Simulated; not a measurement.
# Rb2Hg7: a trial structure relaxed, part 3 of 3

Where does Rb2Hg7 go from the start given, structure listed in a database for this formula (P-3m1, No. 164)?

DFT PBE, scalar-relativistic, plane waves, PAW.

## Step 4: Second relaxation

File input.yaml:

```yaml
crystal:
  lattice:
    - [7.2468085606, 0.0, 0.0]
    - [-3.6234042803, 6.2759203098, 0.0]
    - [0.0, 0.0, 6.7391968095]
  atoms:
    - { symbol: Rb, position: [0.3333333333, 0.6666666667, 0.8431956608] }
    - { symbol: Rb, position: [0.6666666667, 0.3333333333, 0.1568043392] }
    - { symbol: Hg, position: [0.1803843809, 0.3607687617, 0.3363419391] }
    - { symbol: Hg, position: [0.6392312383, 0.8196156191, 0.3363419391] }
    - { symbol: Hg, position: [0.1803843809, 0.8196156191, 0.3363419391] }
    - { symbol: Hg, position: [0.8196156191, 0.6392312383, 0.6636580609] }
    - { symbol: Hg, position: [0.8196156191, 0.1803843809, 0.6636580609] }
    - { symbol: Hg, position: [0.3607687617, 0.1803843809, 0.6636580609] }
    - { symbol: Hg, position: [0.0, 0.0, 0.0] }
basis:
  ecutwfc: 420
kpoints:
  mp_grid: { grid: [6, 6, 6] }
hamiltonian:
  xc: pbe
scf:
  occupations: { method: gaussian, width: 0.1 }
output:
  forces: true
  stress: true
  eigenvalues: true
relax:
  adjacent_minimum: "off"
  f_tol: 0.01
  max_steps: 80
  cell: { stress_tol: 0.05 }
```

On the command line:

```
$ dft run input.yaml --threads 1 --pin off --max-ram 2560MiB --backend cpu --events-out ev --progress --plain --runs-dir out
```

Log:

```text
Warning: RAYON_NUM_THREADS=1 ignored (pool sized by the plan → 1); use --threads N
Engine: dft, aarch64-unknown-linux-gnu
Pseudopotentials: kind: paw
Pseudopotential: Rb, paw, valence charge 9, recommended cutoff 420 eV (normal), Rb.paw
Pseudopotential: Hg, paw, valence charge 20, recommended cutoff 420 eV (normal), Hg.paw
Functional definition: PBE
  parameter kappa = 0.804
  parameter beta = 0.06672455060314922
  exchange = pbe_x(kappa = kappa, mu = beta*pi^2/3)
  correlation = pbe_c(beta = beta)
Crystal: 9 atoms, lattice volume = 306.501 Å³
Basis set: ecut = 420 eV, 5987 PW (Γ), exchange–correlation on 100×100×96 points (8 copies of the dense FFT grid, shifted against one another)
Bands: 95, of which v1, the nominal top of the filled ones, is band 79 counted from 1 (78 counted from 0)
Symmetry: 12 space group operations
Space group: P-3m1 (ITA 164), of the structure as read, at distance tolerance 6.7e-5 Å
k-points: 34 of 216
Non-local potential: Rb, projectors of the file, l = 0: 3, l = 1: 2, l = 2: 2
Non-local potential: Hg, projectors of the file, l = 0: 3, l = 1: 2, l = 2: 2, l = 3: 1
PAW form: soft (Blöchl's): semilocal exchange-correlation on the pseudo side does not see the compensation charge
PAW one-centre angular grid: Rb, 110 points (default); XC on 64 Gauss nodes
PAW one-centre angular grid: Hg, 590 points (default); XC on 64 Gauss nodes
Initial density: superposition of atomic densities (neutral atoms: chi_scale 0, normalization atom), corrected by the library's trained network
Initial wavefunctions: pseudopotential atomic-orbital guess
Functional: x = pbe(κ = 0.804, μ = 0.2195149727645171), c = pbe(β = 0.06672455060314922)
SCF iter   1: F=—  HF=-103230.952058 eV  |F-HF|=—  |Δ(HF+E_count)|=         —  Δρ=1.34e-3  dr2=1.48e-2  ethr=1.77e-3  ⟨swp⟩=6.6  Hψ=11677  notcnv=0  defer=66
preconditioner: auto → LDOS  [metal: Δε(μ)=0.073 eV  Ē_g=10.178 eV  σ=0.100 eV  W_gap=0.39  n_scr=70 (ndim 8)  ℏωp=21.0 eV  f_vac=0.060  D(μ)=2.12/eV (n_scr^D=8)  β→1.0]
SCF iter   2: F=—  HF=-103230.957652 eV  |F-HF|=—  |Δ(HF+E_count)|=   5.59e-3  Δρ=9.12e-4  dr2=7.16e-3  ethr=9.34e-6  ⟨swp⟩=2.9  Hψ=5383  notcnv=0  defer=86
SCF iter   3: F=—  HF=-103230.956590 eV  |F-HF|=—  |Δ(HF+E_count)|=   1.06e-3  Δρ=5.43e-4  dr2=2.25e-3  ethr=4.53e-6  ⟨swp⟩=2.0  Hψ=4569  notcnv=0  defer=86
SCF iter   4: F=—  HF=-103230.956121 eV  |F-HF|=—  |Δ(HF+E_count)|=   4.69e-4  Δρ=1.44e-4  dr2=1.50e-4  ethr=1.42e-6  ⟨swp⟩=2.0  Hψ=4378  notcnv=0  defer=86
SCF iter   5: F=—  HF=-103230.956092 eV  |F-HF|=—  |Δ(HF+E_count)|=   2.88e-5  Δρ=3.78e-5  dr2=1.13e-5  ethr=9.52e-8  ⟨swp⟩=2.0  Hψ=4378  notcnv=0  defer=86
SCF iter   6: F=—  HF=-103230.956127 eV  |F-HF|=—  |Δ(HF+E_count)|=   3.44e-5  Δρ=1.13e-5  dr2=4.17e-7  ethr=7.18e-9  ⟨swp⟩=2.0  Hψ=4381  notcnv=0  defer=86
SCF iter   7: F=-103230.956127 eV  HF=-103230.956127 eV  |F-HF|=8.73e-9  |Δ(HF+E_count)|=   4.25e-8  Δρ=1.94e-6  dr2=6.90e-9  ethr=6.33e-11  ⟨swp⟩=11.7  Hψ=15859  notcnv=0
SCF 1 converged in 7 iterations: F = -103230.956127 eV  dr2 = 6.90e-9
relax step   1: F+E_penalty+E_count = -103230.95612652 eV  Δ(F+E_penalty+E_count) = +0.000e0 eV  max|allowed force component| = 1.755e-3 eV/Å  Δτ_max = 0.0000 Å  P = -0.009 GPa  Ω = 306.501 Å³  (7 SCF iters, dr2 threshold 1.00e-7 eV, accepted)
Initial density: handed on by an earlier stage of this run
Initial wavefunctions: pseudopotential atomic-orbital guess (no wavefunctions were taken with the density)
iter 1 solved again at ethr=9.65e-8 eV; its pass at ethr=3.10e-3 eV (dr2=1.52e-4 eV) is discarded
SCF iter   1: F=—  HF=-103230.956087 eV  |F-HF|=—  |Δ(HF+E_count)|=         —  Δρ=1.98e-6  dr2=7.15e-9  ethr=9.65e-8  ⟨swp⟩=4.6  Hψ=22431  notcnv=0
eigensolver tolerance schedule: the retry pair's looser diagonalisation over-reported the residual by 21333.04 of it (diagonalisation noise at 1.98 of the residual, at the tolerance the schedule requests for it); recorded, not acted on — ethr = c·dr2/N_el stays at c = 1.0e-1
preconditioner: auto → LDOS  [metal: Δε(μ)=0.076 eV  Ē_g=10.167 eV  σ=0.100 eV  W_gap=0.41  n_scr=70 (ndim 8)  ℏωp=21.0 eV  f_vac=0.063  D(μ)=2.08/eV (n_scr^D=8)  β→1.0]
SCF iter   2: F=—  HF=-103230.956127 eV  |F-HF|=—  |Δ(HF+E_count)|=   3.94e-5  Δρ=9.91e-7  dr2=3.64e-9  ethr=4.52e-12  ⟨swp⟩=3.4  Hψ=8364  notcnv=0
SCF iter   3: F=—  HF=-103230.956127 eV  |F-HF|=—  |Δ(HF+E_count)|=  2.47e-10  Δρ=7.38e-7  dr2=1.56e-9  ethr=2.30e-12  ⟨swp⟩=2.0  Hψ=5711  notcnv=0
SCF iter   4: F=—  HF=-103230.956127 eV  |F-HF|=—  |Δ(HF+E_count)|=  2.91e-10  Δρ=2.30e-7  dr2=1.64e-10  ethr=1.00e-12  ⟨swp⟩=2.0  Hψ=4609  notcnv=0
SCF iter   5: F=-103230.956127 eV  HF=-103230.956127 eV  |F-HF|=4.37e-11  |Δ(HF+E_count)|=  2.91e-11  Δρ=5.51e-8  dr2=1.12e-11  ethr=1.00e-12  ⟨swp⟩=6.8  Hψ=12256  notcnv=0
SCF 2 converged in 5 iterations: F = -103230.956127 eV  dr2 = 1.12e-11
relax step   2: F+E_penalty+E_count = -103230.95612652 eV  Δ(F+E_penalty+E_count) = -1.717e-9 eV  max|allowed force component| = 1.760e-3 eV/Å  Δτ_max = 0.0000 Å  P = -0.009 GPa  Ω = 306.501 Å³  stress off target by 9.18e-3 GPa  SCF on the basis re-selected at this cell (its energy is not comparable with the rows above)  (5 SCF iters)
basis re-selected at this cell: Δ(F+E_penalty+E_count) = -1.717e-9 eV, ΔP = -0.000 GPa vs the last step (what re-selecting the basis moved, of the pressure what is left beyond the Pulay correction that the steps carried, after the strain that the cell walked since its last selection, with what the two solves' SCF thresholds leave and, on support functions, any second-order correction that the steps lacked; it is no measure of the basis error at this ecutwfc). This SCF's stress stands 9.18e-3 GPa from its target on what of the cell is left free (relax.cell.stress_tol is 5.00e-2 GPa) and its largest allowed force component is 1.76e-3 eV/Å (relax.f_tol is 1.00e-2 eV/Å): within both
SCF converged after 5 iterations
Free energy (F): -103230.956127 eV
Harris-Foulkes:  -103230.956127 eV  (|F-HF|=4.37e-11)
Internal energy: -103230.945744 eV  (E = F + TS)
E sigma→0 (E₀):  -103230.950935 eV
Entropy (-TS):   -0.010382 eV (-1.154 meV/atom)
Fermi energy:    9.148309 eV
--- Per-component energies (eV) ---
  E_band       = -3612.614191
  E_kinetic    = 4617.105763
  E_local      = -25076.016977  (includes V_loc(G=0)·N_el)
  E_nonlocal   = 851.428897
  E_hartree    = 10641.895952
  E_xc         = -1804.966596
  E_vxc        = -2110.079577  (∫ρ·V_xc dr)
  E_paw        = -74852.221857  (= ΣΔE_a)
  E_vpaw       = -3178.851159  (= ΣTr[D̂ρ^β])
  E_aug_tail   = 0.006493  (compensation charges beyond the density's cutoff)
  E_ewald      = -17608.177419
  E_smearing   = -0.010382  (= −TS)
  E_closure    = 0.000000  (closes the sum)
  Σ components = -103230.956127   (vs F -103230.956127, Δ=0.00e0)
--- Forces (eV/Å), atoms counted from 1 ---
  atom   1  Rb    -0.00000000     0.00000000    -0.00175963
  atom   2  Rb     0.00000000    -0.00000000     0.00175963
  atom   3  Hg     0.00000000    -0.00040218    -0.00068141
  atom   4  Hg     0.00034830     0.00020109    -0.00068141
  atom   5  Hg    -0.00034830     0.00020109    -0.00068141
  atom   6  Hg    -0.00000000     0.00040218     0.00068141
  atom   7  Hg     0.00034830    -0.00020109     0.00068141
  atom   8  Hg    -0.00034830    -0.00020109     0.00068141
  atom   9  Hg    -0.00000000     0.00000000     0.00000000
  max |Σ_I F_I| component: 1.37e-17 eV/Å
--- Stress (GPa, compression-positive) ---
       -0.009182       0.000000       0.000000
        0.000000      -0.009182       0.000000
        0.000000       0.000000      -0.008812
  P = ⅓ Tr σ = -0.0091 GPa (-0.091 kbar)
--- Band table (eV; the first three rows and the last of 34) ---
  k-point 0: bands = ["-105.7913", "-105.7910", "-105.7910", "-105.7908", "-105.7908", "-105.7908", "-105.6472", "-54.2503", "-54.2495", "-54.2495", "-54.2478", "-54.2478", "-54.2445", "-54.2375", "-54.2374", "-54.2374", "-54.2369", "-54.2369", "-54.2355", "-54.2142", "-54.2127", "-54.2069", "-54.2069", "-54.2058", "-54.2058", "-54.0839", "-54.0839", "-54.0828", "-18.8036", "-18.7977", "-2.9615", "-2.9615", "-2.9439", "-2.9204", "-2.9020", "-2.9020", "1.5789", "1.7574", "1.7574", "1.7825", "1.8412", "1.8673", "1.8673", "1.8877", "1.8877", "1.9386", "1.9386", "1.9858", "1.9976", "2.0620", "2.1826", "2.1826", "2.3484", "2.3559", "2.4426", "2.4426", "2.4725", "2.4725", "2.5193", "2.5193", "2.6063", "2.6063", "2.6591", "2.7063", "2.7459", "2.7459", "2.7587", "2.7818", "2.7818", "2.9730", "2.9730", "2.9976", "5.0899", "5.6977", "5.7737", "5.7737", "6.8376", "6.8376", "8.4287", "8.9989", "10.1515", "10.1515", "10.2400", "10.2400", "11.4605", "11.4605", "11.9295", "12.8101", "12.8101", "13.4768", "14.3303", "14.4407", "14.6196", "15.0821", "15.0821"]
  k-point 1: bands = ["-105.7913", "-105.7910", "-105.7910", "-105.7908", "-105.7908", "-105.7908", "-105.6472", "-54.2503", "-54.2495", "-54.2495", "-54.2478", "-54.2478", "-54.2445", "-54.2375", "-54.2374", "-54.2374", "-54.2369", "-54.2369", "-54.2355", "-54.2144", "-54.2125", "-54.2068", "-54.2068", "-54.2058", "-54.2058", "-54.0839", "-54.0839", "-54.0828", "-18.8036", "-18.7977", "-2.9607", "-2.9607", "-2.9447", "-2.9251", "-2.9018", "-2.9018", "1.5981", "1.7601", "1.7646", "1.7646", "1.8462", "1.8647", "1.8647", "1.8900", "1.8900", "1.9419", "1.9419", "1.9716", "1.9882", "2.1573", "2.1704", "2.1704", "2.3186", "2.3980", "2.4259", "2.4259", "2.4456", "2.4456", "2.5516", "2.5516", "2.6163", "2.6163", "2.6602", "2.7032", "2.7283", "2.7283", "2.7594", "2.7902", "2.7902", "2.9786", "2.9786", "2.9966", "4.6835", "5.8460", "5.8460", "6.0376", "6.7842", "6.7842", "8.2851", "9.3926", "9.6033", "9.6033", "10.4011", "10.4011", "11.6421", "12.0090", "12.0090", "13.0516", "13.0516", "13.1000", "14.0600", "14.4129", "15.0418", "15.0418", "15.2168"]
  k-point 2: bands = ["-105.7913", "-105.7910", "-105.7910", "-105.7908", "-105.7908", "-105.7908", "-105.6472", "-54.2503", "-54.2494", "-54.2494", "-54.2479", "-54.2479", "-54.2445", "-54.2374", "-54.2374", "-54.2374", "-54.2370", "-54.2370", "-54.2355", "-54.2146", "-54.2124", "-54.2067", "-54.2067", "-54.2059", "-54.2059", "-54.0839", "-54.0839", "-54.0828", "-18.8035", "-18.7978", "-2.9593", "-2.9593", "-2.9458", "-2.9351", "-2.9012", "-2.9012", "1.6348", "1.7226", "1.7792", "1.7792", "1.8597", "1.8616", "1.8616", "1.8925", "1.8925", "1.9380", "1.9524", "1.9524", "1.9930", "2.1403", "2.1403", "2.2732", "2.2982", "2.3794", "2.3794", "2.4358", "2.4358", "2.5530", "2.5930", "2.5930", "2.6351", "2.6351", "2.6617", "2.6969", "2.7150", "2.7150", "2.7606", "2.7788", "2.7788", "2.9910", "2.9910", "2.9947", "4.0874", "6.0317", "6.0317", "6.4778", "6.6390", "6.6390", "8.2340", "9.1048", "9.1048", "9.8171", "10.3534", "10.3534", "11.2525", "12.6233", "13.0956", "13.0956", "13.6164", "13.6164", "14.3158", "14.6103", "14.8860", "14.9682", "14.9682"]
  k-point 33: bands = ["-105.7912", "-105.7911", "-105.7911", "-105.7908", "-105.7908", "-105.7906", "-105.6472", "-54.2495", "-54.2491", "-54.2491", "-54.2473", "-54.2473", "-54.2472", "-54.2383", "-54.2374", "-54.2374", "-54.2367", "-54.2358", "-54.2358", "-54.2130", "-54.2130", "-54.2082", "-54.2063", "-54.2063", "-54.2055", "-54.0839", "-54.0839", "-54.0828", "-18.8006", "-18.8006", "-2.9754", "-2.9731", "-2.9731", "-2.9033", "-2.9033", "-2.8982", "1.8095", "1.8095", "1.8223", "1.8707", "1.8707", "1.9627", "1.9627", "1.9728", "2.0100", "2.0497", "2.0497", "2.0675", "2.0933", "2.0933", "2.1348", "2.2247", "2.2376", "2.2376", "2.3646", "2.3688", "2.3688", "2.4007", "2.4007", "2.5278", "2.5278", "2.5462", "2.6133", "2.7000", "2.7053", "2.7053", "2.8239", "2.8239", "2.8891", "2.9314", "2.9314", "3.7543", "4.2728", "4.2728", "4.4294", "6.0984", "6.0984", "9.2268", "9.3195", "9.3195", "9.8496", "10.4774", "10.4774", "11.6564", "12.0878", "12.4539", "12.4539", "13.1773", "13.2091", "13.2091", "13.7157", "13.7157", "13.7190", "14.2706", "14.2706"]
--- Relaxed structure (1 steps of the walk, 1 accepted, 1 SCFs on fresh bases) ---
  F+E_penalty+E_count = -103230.95612652 eV   max|allowed force component| = 1.760e-3 eV/Å   (the final SCF, on the basis selected at the relaxed cell)
  cell:  # Å, volume = 306.5013 Å³
    - [7.24680856057567, 0.0, 0.0]
    - [-3.623404280287835, 6.27592030982107, 0.0]
    - [0.0, 0.0, 6.7391968095]
  atoms:
    - { symbol: Rb, position: [0.33333333333333337, 0.6666666666666669, 0.8431956608000001] }
    - { symbol: Rb, position: [0.6666666666666667, 0.3333333333333333, 0.15680433920000003] }
    - { symbol: Hg, position: [0.1803843808666667, 0.3607687617333334, 0.3363419391] }
    - { symbol: Hg, position: [0.6392312382666667, 0.8196156191333335, 0.3363419391] }
    - { symbol: Hg, position: [0.18038438086666672, 0.8196156191333335, 0.3363419391] }
    - { symbol: Hg, position: [0.8196156191333335, 0.6392312382666668, 0.6636580609000001] }
    - { symbol: Hg, position: [0.8196156191333334, 0.1803843808666667, 0.6636580609000001] }
    - { symbol: Hg, position: [0.3607687617333334, 0.1803843808666667, 0.6636580609000001] }
    - { symbol: Hg, position: [0.0, 0.0, 0.0] }
```

It took 2.5 min on 1 thread of Arm Neoverse V1, shared host; peak memory 0.93 GiB.

Step by step:

| step | E - E(step 1) (eV/cell) | largest force component (eV/Å) | pressure (GPa) | volume (Å³) |
| --- | --- | --- | --- | --- |
| 1 | 0.0000 | 0.0018 | -0.01 | 306.50 |
| 2 | 0.0000 | 0.0018 | -0.01 | 306.50 |

Step 1 is the start. Step 2 repeats the geometry before it on a plane-wave basis chosen anew for that cell, so its energy need not be comparable with the rows above.

|  | before | after | change |
| --- | --- | --- | --- |
| a (Å) | 7.247 | 7.247 | 0.0 % |
| b (Å) | 7.247 | 7.247 | 0.0 % |
| c (Å) | 6.739 | 6.739 | 0.0 % |
| volume (Å³/atom) | 34.06 | 34.06 | 0.0 % |
| shortest distance (Å) | 3.161 | 3.161 | 0.0 % |
| space group (0.01 Å) | P-3m1 | P-3m1 | same |

Forces and stress were held to the start's 12 operations: a distortion of lower symmetry was not tested.

## Step 5: Results

The summary covers parts 1 to 3. Changes of volume or cell count from the first structure of part 1.

Formation energies count from the elements, computed with the same settings in runs not shown here.

| quantity | value |
| --- | --- |
| cell | a = 7.247 Å, b = 7.247 Å, c = 6.739 Å, α = 90.00°, β = 90.00°, γ = 120.00° |
| space group | P-3m1 (No. 164) |
| volume | 34.06 Å³/atom |
| gap on the mesh | none (metal) |
| formation energy from the elements | -0.240 eV/atom |

What this shows: The space group stayed P-3m1, and from the first guess the volume went from 31.78 to 34.06 Å³/atom. With -0.24 eV/atom it lies under the elements, which doesn't yet make it stable against other compounds of them. The runs treat Hg without spin-orbit coupling.
